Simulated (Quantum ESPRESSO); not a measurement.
# GaN (Fm-3m) in Quantum ESPRESSO: further runs

One crystal, GaN, is run at these levels: LDA; tasks: single point, equation of state.

Program: Quantum ESPRESSO 7.5. These are calculated values, not measurements. Logs are shortened: lines on timing, memory, paths and dates and some standing lists are left out, and cuts for length are marked.

## (1) The crystal as given

It takes space group Fm-3m (No. 225, cubic). The conventional cell has a = 4.270 Å, b = 4.270 Å, c = 4.270 Å, α = 90.00°, β = 90.00°, γ = 90.00°. Around Ga (site symmetry m-3m) lie 6 N at 2.14 Å. N (site symmetry m-3m) is surrounded by 6 Ga at 2.14 Å.

Measurements of this composition are mostly on another form, of space group No. 186.

## (2) Single point, LDA, 9.15 Å³/atom

Contents of pw.in:

```
&CONTROL
  calculation = 'scf'
  prefix = 'pwscf'
  outdir = './tmp'
  pseudo_dir = './pseudo'
  tstress = .true.
  disk_io = 'nowf'
/
&SYSTEM
  ibrav = 0
  nat = 2
  ntyp = 2
  ecutwfc = 56
  ecutrho = 448
  nbnd = 19
  occupations = 'smearing'
  smearing = 'fd'
  degauss = 0.00367493
/
&ELECTRONS
  conv_thr = 4d-10
  electron_maxstep = 120
  mixing_beta = 0.5
/
ATOMIC_SPECIES
Ga    69.7230 ga_lda_v1.4.uspp.F.UPF
N     14.0070 n_lda_v1.2.uspp.F.UPF
CELL_PARAMETERS angstrom
   0.0000000000    2.0916465448    2.0916465448
   2.0916465448    0.0000000000    2.0916465448
   2.0916465448    2.0916465448    0.0000000000
ATOMIC_POSITIONS crystal
Ga     0.0000000000    0.0000000000    0.0000000000
N      0.5000000000    0.5000000000    0.5000000000
K_POINTS automatic
11 11 11 0 0 0
```

Potentials or basis: GBRV 1.5 LDA.

The run is started by

```sh
> OMP_NUM_THREADS=1 mpirun -n 2 pw.x -nk 2 -in pw.in > pw.out
```

pw.out:

```text
This program is part of the open-source Quantum ESPRESSO suite
     for quantum simulation of materials; please cite
[... 13 lines left out ...]
     --------------------
     sticks:   dense  smooth     PW     G-vecs:    dense   smooth      PW
     Sum         955     475    151                19795     6879    1243

     Using Slab Decomposition

     bravais-lattice index     =            0
     lattice parameter (alat)  =       5.5899  a.u.
     unit-cell volume          =     123.5070 (a.u.)^3
     number of atoms/cell      =            2
     number of atomic types    =            2
     number of electrons       =        24.00
     number of Kohn-Sham states=           19
     kinetic-energy cutoff     =      56.0000  Ry
     charge density cutoff     =     448.0000  Ry
     scf convergence threshold =      4.0E-10
     mixing beta               =       0.5000
     number of iterations used =            8  plain     mixing
     Exchange-correlation= SLA  PZ   NOGX NOGC
                           (   1   1   0   0   0   0   0)

     celldm(1)=   5.589876  celldm(2)=   0.000000  celldm(3)=   0.000000
     celldm(4)=   0.000000  celldm(5)=   0.000000  celldm(6)=   0.000000

     crystal axes: (cart. coord. in units of alat)
               a(1) = (   0.000000   0.707107   0.707107 )
               a(2) = (   0.707107   0.000000   0.707107 )
               a(3) = (   0.707107   0.707107   0.000000 )

     reciprocal axes: (cart. coord. in units 2 pi/alat)
               b(1) = ( -0.707107  0.707107  0.707107 )
               b(2) = (  0.707107 -0.707107  0.707107 )
               b(3) = (  0.707107  0.707107 -0.707107 )

     PseudoPot. # 1 for Ga read from file:
     ga_lda_v1.4.uspp.F.UPF
     Pseudo is Ultrasoft + core correction, Zval = 19.0
     Generated by new atomic code, or converted to UPF format
     Using radial grid of  871 points,  6 beta functions with:
                l(1) =   0
                l(2) =   0
                l(3) =   1
                l(4) =   1
                l(5) =   2
                l(6) =   2
     Q(r) pseudized with  8 coefficients,  rinner =    1.250   1.250   1.250
                                                       1.250   1.250

     PseudoPot. # 2 for N  read from file:
     n_lda_v1.2.uspp.F.UPF
     Pseudo is Ultrasoft + core correction, Zval =  5.0
     Generated by new atomic code, or converted to UPF format
     Using radial grid of  729 points,  4 beta functions with:
                l(1) =   0
                l(2) =   0
                l(3) =   1
                l(4) =   1
     Q(r) pseudized with  8 coefficients,  rinner =    0.900   0.900   0.900

     atomic species   valence    mass     pseudopotential
     Ga               19.00    69.72300     Ga( 1.00)
     N                 5.00    14.00700     N ( 1.00)

     48 Sym. Ops., with inversion, found

   Cartesian axes

     site n.     atom                  positions (alat units)
         1        Ga     tau(   1) = (   0.0000000   0.0000000   0.0000000  )
         2        N      tau(   2) = (   0.7071068   0.7071068   0.7071068  )

     number of k points=    56  Fermi-Dirac smearing, width (Ry)=  0.0037
                       cart. coord. in units 2pi/alat
        k(    1) = (   0.0000000   0.0000000   0.0000000), wk =   0.0015026
        k(    2) = (   0.0642824   0.0642824  -0.0642824), wk =   0.0120210
        k(    3) = (   0.1285649   0.1285649  -0.1285649), wk =   0.0120210
        k(    4) = (   0.1928473   0.1928473  -0.1928473), wk =   0.0120210
        k(    5) = (   0.2571297   0.2571297  -0.2571297), wk =   0.0120210
        k(    6) = (   0.3214122   0.3214122  -0.3214122), wk =   0.0120210
[... 48 lines left out ...]
        k(   55) = (  -0.0642824  -0.4499770   0.7071068), wk =   0.0360631
        k(   56) = (   0.0000000  -0.3856946   0.6428243), wk =   0.0360631

     Dense  grid:    19795 G-vectors     FFT dimensions: (  40,  40,  40)

     Smooth grid:     6879 G-vectors     FFT dimensions: (  27,  27,  27)

     Check: negative core charge=   -0.000001

     Initial potential from superposition of free atoms

     starting charge      23.0000, renormalised to      24.0000
     Starting wfcs are   16 randomized atomic wfcs +    3 random wfcs

     Self-consistent Calculation

     iteration #  1     ecut=    56.00 Ry     beta= 0.50
     Davidson diagonalization with overlap
     ethr =  1.00E-02,  avg # of iterations =  5.5

     total energy              =    -432.95863122 Ry
     estimated scf accuracy    <       4.93415069 Ry

     iteration #  2     ecut=    56.00 Ry     beta= 0.50
     Davidson diagonalization with overlap
     ethr =  1.00E-02,  avg # of iterations =  2.0

     total energy              =    -434.93838562 Ry
     estimated scf accuracy    <       1.42946044 Ry

     iteration #  3     ecut=    56.00 Ry     beta= 0.50
     Davidson diagonalization with overlap
     ethr =  5.96E-03,  avg # of iterations =  1.9
[... 36 lines left out ...]
     total energy              =    -435.15304931 Ry
     estimated scf accuracy    <       0.00000018 Ry

     iteration #  9     ecut=    56.00 Ry     beta= 0.50
     Davidson diagonalization with overlap
     ethr =  7.31E-10,  avg # of iterations =  2.2

     total energy              =    -435.15304935 Ry
     estimated scf accuracy    <          1.1E-09 Ry

     iteration # 10     ecut=    56.00 Ry     beta= 0.50
     Davidson diagonalization with overlap
     ethr =  4.58E-12,  avg # of iterations =  3.6

     End of self-consistent calculation

          k = 0.0000 0.0000 0.0000 (   893 PWs)   bands (ev):

   -78.1809 -78.1809 -78.1809  -2.6447   0.8139   0.8139   0.8139   0.9085
     0.9085  14.3070  14.3070  14.3070  17.5328  29.6060  29.6060  29.6060
    30.9005  30.9005  30.9005

          k = 0.0643 0.0643-0.0643 (   881 PWs)   bands (ev):

   -78.1813 -78.1810 -78.1810  -2.4750   0.8064   0.8229   0.8229   0.8964
     0.8964  13.3367  14.3293  14.3293  18.3054  27.4301  29.0051  29.0051
    30.7848  30.8765  30.8765

          k = 0.1286 0.1286-0.1286 (   893 PWs)   bands (ev):

   -78.1823 -78.1812 -78.1812  -1.9792   0.7867   0.8032   0.8032   0.9085
     0.9085  11.5074  14.3958  14.3958  19.4646  25.4419  27.4215  27.4215
    30.5291  31.6948  31.6948

          k = 0.1928 0.1928-0.1928 (   887 PWs)   bands (ev):
[... 107 lines left out ...]
          k =-0.1286-0.3857 0.3857 (   876 PWs)   bands (ev):

   -78.1850 -78.1827 -78.1818  -0.1822   0.6673   0.6984   0.8588   1.0272
     1.9176   7.3893  11.8852  14.3040  20.8614  22.2887  25.0262  25.5751
    33.9532  34.9319  35.6763

          k =-0.0643-0.3214 0.3214 (   878 PWs)   bands (ev):

   -78.1843 -78.1826 -78.1816  -0.4668   0.6900   0.7065   0.7955   0.9687
     1.4159   8.6821  11.8628  14.7076  21.6938  22.3481  24.9771  25.0816
    32.8791  34.0993  36.1947

          k = 0.0000-0.2571 0.2571 (   877 PWs)   bands (ev):

   -78.1835 -78.1821 -78.1813  -1.0517   0.7313   0.7388   0.7685   0.9147
     1.1385   9.9675  12.4199  14.8841  21.2434  23.5933  24.8387  25.6227
    31.5065  33.3973  35.4043

          k = 0.3857 0.0000-0.0000 (   861 PWs)   bands (ev):

   -78.1835 -78.1820 -78.1820  -1.1808   0.6975   0.9717   0.9717   0.9779
     1.1343  10.8357  12.7799  12.7799  19.0571  24.1650  24.3611  28.4632
    28.4632  38.3681  39.4610

          k = 0.4500 0.0643-0.0643 (   865 PWs)   bands (ev):

   -78.1842 -78.1824 -78.1823  -0.9400   0.6786   0.9407   0.9820   1.0476
     1.6470   9.7877  12.3626  12.5520  18.2556  23.7257  24.8868  28.3412
    29.0085  38.9446  40.0415

          k = 0.5143 0.1286-0.1286 (   870 PWs)   bands (ev):
[... 35 lines left out ...]
          k =-0.0643-0.5785 0.5785 (   872 PWs)   bands (ev):

   -78.1850 -78.1833 -78.1826  -0.7899   0.6606   0.9331   1.0256   1.1022
     3.6597   8.0945   9.9852  12.2660  17.3412  23.5672  26.3543  28.2965
    29.6856  39.7337  41.6075

          k =-0.0000-0.5143 0.5143 (   874 PWs)   bands (ev):

   -78.1845 -78.1839 -78.1824  -0.6141   0.7010   0.8562   0.9498   1.0781
     3.5324   8.6590   8.7096  12.8192  18.3497  23.9460  26.0506  27.2901
    30.4836  37.4724  39.8304

          k = 0.6428-0.0000 0.0000 (   878 PWs)   bands (ev):

   -78.1853 -78.1828 -78.1828  -0.9773   0.6135   1.0276   1.1170   1.1170
     3.7628   7.8016  11.7315  11.7315  15.6025  22.7155  26.8280  29.5035
    29.5035  42.0390  42.8002

          k =-0.0000-0.6428 0.6428 (   874 PWs)   bands (ev):

   -78.1853 -78.1830 -78.1828  -0.9365   0.6227   1.0054   1.0998   1.1197
     4.0523   7.6050  10.9818  11.8197  16.0895  22.9275  26.8492  29.2442
    29.5338  42.1038  42.8995

          k = 0.2571 0.1286 0.0000 (   879 PWs)   bands (ev):

   -78.1827 -78.1817 -78.1813  -1.6088   0.7613   0.7716   0.8442   0.8915
     1.0003  11.1792  13.2043  14.3497  20.4120  24.4525  25.2339  27.3746
    29.4765  34.1309  34.6565

          k = 0.3214 0.1928-0.0643 (   869 PWs)   bands (ev):

   -78.1837 -78.1820 -78.1815  -0.9830   0.7260   0.7745   0.7936   0.9531
     1.1397   9.7025  12.7557  14.3959  21.0056  23.0444  24.8957  26.3907
    30.4513  34.6257  36.0326

          k = 0.3857 0.2571-0.1286 (   879 PWs)   bands (ev):

   -78.1847 -78.1823 -78.1818  -0.4023   0.6783   0.7400   0.8286   1.0216
     1.4458   8.0979  12.6695  14.2054  21.1525  22.0760  25.2929  25.5793
    31.6447  35.0686  37.1492

          k =-0.2571-0.3857 0.5143 (   869 PWs)   bands (ev):
[... 23 lines left out ...]
          k =-0.1286-0.3857 0.5143 (   869 PWs)   bands (ev):

   -78.1849 -78.1832 -78.1822  -0.3596   0.6948   0.7823   0.8636   1.0669
     2.6911   7.3561  11.1079  13.1183  20.2967  22.6334  25.7532  25.9514
    33.0604  34.5612  38.7245

          k =-0.0643-0.3214 0.4500 (   875 PWs)   bands (ev):

   -78.1846 -78.1831 -78.1820  -0.3745   0.7048   0.7781   0.8301   1.0292
     2.1613   8.0993  10.9628  13.6531  20.8891  22.4736  25.1318  25.9097
    32.8684  35.0609  37.5940

          k = 0.0000-0.2571 0.3857 (   873 PWs)   bands (ev):

   -78.1842 -78.1827 -78.1817  -0.5784   0.7378   0.7570   0.8061   0.9778
     1.5145   9.0724  11.4873  14.1819  21.3178  22.4989  24.6451  26.0075
    31.4577  36.3848  36.5022

          k = 0.5143 0.1286 0.0000 (   868 PWs)   bands (ev):

   -78.1846 -78.1827 -78.1825  -0.8413   0.6678   0.9263   1.0338   1.0591
     2.3480   9.0802  11.6958  12.1149  17.8018  23.6021  25.3113  28.1962
    29.6308  39.4050  42.3638

          k =-0.1286-0.5143 0.6428 (   869 PWs)   bands (ev):

   -78.1848 -78.1832 -78.1826  -0.7241   0.6847   0.8836   0.9888   1.0939
     3.1144   8.3556  10.7007  11.8703  18.2854  23.8141  25.5255  27.5253
    30.4455  38.1780  42.3772

          k =-0.0643-0.4500 0.5785 (   878 PWs)   bands (ev):

   -78.1846 -78.1837 -78.1825  -0.5932   0.7178   0.8367   0.9170   1.0921
     3.4482   8.1476   9.6549  12.2084  19.0746  23.8862  25.7856  26.6816
    31.3350  36.1946  41.2740

          k = 0.0000-0.3857 0.5143 (   879 PWs)   bands (ev):

   -78.1843 -78.1839 -78.1823  -0.4633   0.7323   0.8139   0.8423   1.0621
     2.9872   8.3262   9.5785  12.8730  19.9614  23.4717  25.3840  26.2862
    32.9110  34.3592  39.6020

          k =-0.0643-0.5785 0.7071 (   874 PWs)   bands (ev):

   -78.1851 -78.1830 -78.1828  -0.8833   0.6406   0.9739   1.0629   1.1170
     3.7404   7.9898  11.1502  11.2887  16.8375  23.2299  26.5281  28.4072
    30.0207  40.2373  42.8603

          k =-0.0000-0.5143 0.6428 (   879 PWs)   bands (ev):

   -78.1849 -78.1834 -78.1828  -0.7747   0.6746   0.9181   0.9981   1.1168
     3.9118   8.1423   9.8541  11.5339  17.8847  23.7721  26.4002  27.3454
    30.5459  38.1473  42.8986

          k =-0.1928-0.4500 0.7071 (   867 PWs)   bands (ev):

   -78.1846 -78.1832 -78.1823  -0.5787   0.7363   0.7893   0.9227   1.0593
     2.5696   8.5573  10.6980  12.3978  19.8268  23.7693  24.4919  26.8448
    31.4511  36.3303  40.6718

          k =-0.1286-0.3857 0.6428 (   875 PWs)   bands (ev):

   -78.1845 -78.1837 -78.1825  -0.5368   0.7483   0.8038   0.8668   1.0906
     3.2338   8.1419  10.1929  11.7630  20.1639  23.4814  25.2551  26.3736
    32.7840  34.3964  41.8582

          k =-0.0643-0.4500 0.7071 (   879 PWs)   bands (ev):

   -78.1847 -78.1836 -78.1828  -0.6851   0.7219   0.8525   0.9333   1.1169
     3.7061   8.4709  10.2513  10.5928  19.1425  24.3805  25.2929  26.5791
    31.6375  36.1650  42.8337

          k = 0.0000-0.3857 0.6428 (   879 PWs)   bands (ev):

   -78.1843 -78.1840 -78.1828  -0.6171   0.7701   0.8307   0.8509   1.1168
     3.7548   9.0592   9.0939  10.8220  19.9307  24.3378  25.5426  25.7180
    32.8162  34.4019  42.8705

     the Fermi energy is    15.2781 ev

!    total energy              =    -435.15304935 Ry
     estimated scf accuracy    <          2.7E-11 Ry
     smearing contrib. (-TS)   =      -0.00000087 Ry
     internal energy E=F+TS    =    -435.15304848 Ry

     The total energy is F=E-TS. E is the sum of the following terms:
     one-electron contribution =    -294.95302459 Ry
     hartree contribution      =     163.18036646 Ry
     xc contribution           =     -53.31885564 Ry
     ewald contribution        =    -250.06153473 Ry

     convergence has been achieved in  10 iterations

     Computing stress (Cartesian axis) and pressure

          total   stress  (Ry/bohr**3)                   (kbar)     P=        6.52
   0.00004429   0.00000000   0.00000000            6.52        0.00        0.00
   0.00000000   0.00004429   0.00000000            0.00        6.52        0.00
   0.00000000   0.00000000   0.00004429            0.00        0.00        6.52

=------------------------------------------------------------------------------=
   JOB DONE.
=------------------------------------------------------------------------------=
```

It took 6.2 s on 2 MPI ranks of Intel Xeon 6975P-C (Granite Rapids), shared host; peak memory 0.18 GiB.

What came out:

| Quantity | Value |
| --- | --- |
| Free energy | -5920.5589 eV |
| Pressure | 0.7 GPa |
| Band gap on the k mesh | 0.72 eV, indirect (least direct gap 3.23 eV) |

Caveat: an odd mesh through Γ misses points on the zone boundary, where band edges often lie.

## (3) Single point, LDA, 9.35 Å³/atom

pw.in: that of step 2 with these lines changed.

```diff
@@ -28,5 +28,5 @@
 CELL_PARAMETERS angstrom
-   0.0000000000    2.0916465448    2.0916465448
-   2.0916465448    0.0000000000    2.0916465448
-   2.0916465448    2.0916465448    0.0000000000
+   0.0000000000    2.1063769354    2.1063769354
+   2.1063769354    0.0000000000    2.1063769354
+   2.1063769354    2.1063769354    0.0000000000
 ATOMIC_POSITIONS crystal
```

Potentials or basis: GBRV 1.5 LDA.

The run is started by

```sh
> OMP_NUM_THREADS=1 mpirun -n 2 pw.x -nk 2 -in pw.in > pw.out
```

It took 6.3 s on 2 MPI ranks of Intel Xeon 6975P-C (Granite Rapids), shared host; peak memory 0.18 GiB.

It converged, with:

```yaml
Free_energy: -5920.5548 eV
Pressure: -4.4 GPa
Band_gap_on_the_k_mesh: 0.59 eV, indirect (least direct gap 2.95 eV)
```

Caveat: an odd mesh through Γ misses points on the zone boundary, where band edges often lie.

## (4) Single point, LDA, 9.54 Å³/atom

pw.in: that of step 3 with these lines changed.

```diff
@@ -28,5 +28,5 @@
 CELL_PARAMETERS angstrom
-   0.0000000000    2.1063769354    2.1063769354
-   2.1063769354    0.0000000000    2.1063769354
-   2.1063769354    2.1063769354    0.0000000000
+   0.0000000000    2.1209041320    2.1209041320
+   2.1209041320    0.0000000000    2.1209041320
+   2.1209041320    2.1209041320    0.0000000000
 ATOMIC_POSITIONS crystal
```

The run is started by

```sh
> OMP_NUM_THREADS=1 mpirun -n 2 pw.x -nk 2 -in pw.in > pw.out
```

Run time: 6.4 s. Hardware: 2 MPI ranks of Intel Xeon 6975P-C (Granite Rapids), shared host; peak memory 0.18 GiB.

It converged, with:

- Free energy: -5920.5392 eV
- Pressure: -8.9 GPa
- Band gap on the k mesh: 0.46 eV, indirect (least direct gap 2.69 eV)

Caveat: an odd mesh through Γ misses points on the zone boundary, where band edges often lie.

## (5) Single point, LDA, 9.74 Å³/atom

pw.in: that of step 4 with these lines changed.

```diff
@@ -28,5 +28,5 @@
 CELL_PARAMETERS angstrom
-   0.0000000000    2.1209041320    2.1209041320
-   2.1209041320    0.0000000000    2.1209041320
-   2.1209041320    2.1209041320    0.0000000000
+   0.0000000000    2.1352350000    2.1352350000
+   2.1352350000    0.0000000000    2.1352350000
+   2.1352350000    2.1352350000    0.0000000000
 ATOMIC_POSITIONS crystal
```

The run is started by

```sh
> OMP_NUM_THREADS=1 mpirun -n 2 pw.x -nk 2 -in pw.in > pw.out
```

It took 6.4 s on 2 MPI ranks of Intel Xeon 6975P-C (Granite Rapids), shared host; peak memory 0.18 GiB.

The run converged. Its results:

```
Free energy            : -5920.5133 eV
Pressure               : -12.8 GPa
Band gap on the k mesh : 0.34 eV, indirect (least direct gap 2.44 eV)
```

Caveat: an odd mesh through Γ misses points on the zone boundary, where band edges often lie.

## (6) Single point, LDA, 9.93 Å³/atom

pw.in: that of step 5 with these lines changed.

```diff
@@ -28,5 +28,5 @@
 CELL_PARAMETERS angstrom
-   0.0000000000    2.1352350000    2.1352350000
-   2.1352350000    0.0000000000    2.1352350000
-   2.1352350000    2.1352350000    0.0000000000
+   0.0000000000    2.1493760412    2.1493760412
+   2.1493760412    0.0000000000    2.1493760412
+   2.1493760412    2.1493760412    0.0000000000
 ATOMIC_POSITIONS crystal
```

Potentials or basis: GBRV 1.5 LDA.

The run is started by

```sh
> OMP_NUM_THREADS=1 mpirun -n 2 pw.x -nk 2 -in pw.in > pw.out
```

Run time: 6.5 s. Hardware: 2 MPI ranks of Intel Xeon 6975P-C (Granite Rapids), shared host; peak memory 0.18 GiB.

Results (log left out):

```
Free energy            : -5920.4783 eV
Pressure               : -16.3 GPa
Band gap on the k mesh : 0.22 eV, indirect (least direct gap 2.21 eV)
```

Caveat: an odd mesh through Γ misses points on the zone boundary, where band edges often lie.

## (7) Single point, LDA, 10.12 Å³/atom

pw.in: that of step 6 with these lines changed.

```diff
@@ -28,5 +28,5 @@
 CELL_PARAMETERS angstrom
-   0.0000000000    2.1493760412    2.1493760412
-   2.1493760412    0.0000000000    2.1493760412
-   2.1493760412    2.1493760412    0.0000000000
+   0.0000000000    2.1633334196    2.1633334196
+   2.1633334196    0.0000000000    2.1633334196
+   2.1633334196    2.1633334196    0.0000000000
 ATOMIC_POSITIONS crystal
```

The run is started by

```sh
> OMP_NUM_THREADS=1 mpirun -n 2 pw.x -nk 2 -in pw.in > pw.out
```

Wall time 6.5 s (2 MPI ranks of Intel Xeon 6975P-C (Granite Rapids), shared host); peak memory 0.2 GiB.

The run converged. Its results:

```
Free energy            : -5920.4354 eV
Pressure               : -19.3 GPa
Band gap on the k mesh : 0.11 eV, indirect (least direct gap 1.98 eV)
```

Caveat: an odd mesh through Γ misses points on the zone boundary, where band edges often lie.

## (8) Single point, LDA, 10.32 Å³/atom

pw.in: that of step 7 with these lines changed.

```diff
@@ -28,5 +28,5 @@
 CELL_PARAMETERS angstrom
-   0.0000000000    2.1633334196    2.1633334196
-   2.1633334196    0.0000000000    2.1633334196
-   2.1633334196    2.1633334196    0.0000000000
+   0.0000000000    2.1771129849    2.1771129849
+   2.1771129849    0.0000000000    2.1771129849
+   2.1771129849    2.1771129849    0.0000000000
 ATOMIC_POSITIONS crystal
```

The run is started by

```sh
> OMP_NUM_THREADS=1 mpirun -n 2 pw.x -nk 2 -in pw.in > pw.out
```

Wall time 6.5 s (2 MPI ranks of Intel Xeon 6975P-C (Granite Rapids), shared host); peak memory 0.2 GiB.

It converged, with:

```yaml
Free_energy: -5920.3857 eV
Pressure: -21.9 GPa
Band_gap_on_the_k_mesh: none (metal or under the smearing width)
```

## (9) Equation of state, LDA

Potentials or basis: GBRV 1.5 LDA.

This step only gathers the single runs of the series.

Results:

```
Equilibrium volume : 9.19 Å³/atom (rough: see the caveat)
Bulk modulus       : 252 GPa (rough)
```

Energy against volume, from the lowest point:
```
volume (Å³/atom)  energy (meV/atom)
           9.151               0.00
           9.346               2.03
           9.540               9.85
           9.735              22.80
           9.930              40.28
          10.124              61.72
          10.319              86.57
```

Caveat: the minimum lies near or beyond the end of the volumes run.

## (10) For comparison

An earlier run on the cell as given: functional PBE; potentials or basis SSSP 1.3 efficiency PBE; cutoff 952 eV; density cutoff 7619 eV; k mesh 11 × 11 × 11; occupations fermi-dirac, width 0.05 eV; no spin polarisation.

* Pressure: -0.7 GPa
* Band gap on the k mesh: 0.54 eV, indirect (least direct gap 2.36 eV)
